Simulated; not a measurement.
TiP:

```xyz
4
Lattice="4.2339 0.0000 0.0000 -2.1170 3.6667 0.0000 0.0000 0.0000 4.8709" Properties=species:S:1:pos:R:3 pbc="T T T"
Ti    0.0000    2.4444    1.2177
Ti    2.1170    1.2222    3.6532
P     2.1170    1.2222    1.2177
P     0.0000    2.4444    3.6532
```

The cell comes from a database or a generator and needn't be the stable form of this composition.

Base run:

| Property | Result |
| --- | --- |
| Program | unnamed code |
| Functional | PBEsol |
| Potentials or basis | built-in PAW |
| Cutoff | 420 eV (not typed: the program's choice for these potentials) |
| k mesh | 7 × 7 × 6 |
| Occupations | fermi-dirac, width 0.05 eV |
| Spin | no spin polarisation |
| Hubbard terms | Ti d U = 4 eV |

Its results: band gap on the k mesh none (metal or under the smearing width); pressure 0.4 GPa.

**Question.** The run is repeated on the same cell with these changes: hubbard terms from Ti d U = 4 eV to Ti d U = 6 eV. What comes out?

**Answer.** Band gap on the k mesh none (metal or under the smearing width); pressure 4.0 GPa.

Caveats: U without spin polarisation on a metal has little footing; the PAW data sets come from PBE, with cores solved anew for the run's functional, which leaves a small shift of forces and pressure; the U is typed as a test and isn't derived for this compound.

Cost: two timed runs behind this (inputs of 4 atoms) took 15 s of wall time each, on 2 threads of Intel Xeon at 2.5 GHz (Skylake/Cascade Lake). Launch command: `dft run input.yaml --threads 2 --pin off --max-ram 5632MiB --backend cpu --events-out ev --progress --plain --runs-dir out`. The hosts were shared with other jobs. The program was a development build.
